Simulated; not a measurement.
Runs of the program on Bi. Symmetry: P2_1/m, No. 11, monoclinic system. The conventional cell has a = 4.658 Å, b = 4.526 Å, c = 6.521 Å, α = 90.00°, β = 93.04°, γ = 90.00°. Around Bi (site symmetry m) lie 6 Bi at 3.24 to 3.26 Å. Bi (site symmetry m) is surrounded by 6 Bi at 3.24 to 3.26 Å. This isn't the form of Bi at room conditions, which is rhombohedral.

| level | pressure (GPa) |
| --- | --- |
| PBEsol | -1.3 |
| r2SCAN | 0.1 |
| PBE | 1.2 |
| LDA | (a) |

Alike in all rows: task band structure; potentials or basis all-electron LAPW, scalar-relativistic; no spin polarisation; cell as given; k mesh 6 × 6 × 4; cutoff (eV) 171; smearing fermi-dirac 0.05 eV; basis error allowed 0.002 eV/atom.

Task: Fill in the values left out.

Result: (a) -2.6.

Timing: 4 timed runs behind this (inputs of 4 atoms) took 64 to 69 s of wall time each, on 2 threads of Arm Neoverse V2. The hosts were shared, and the program was a development build.
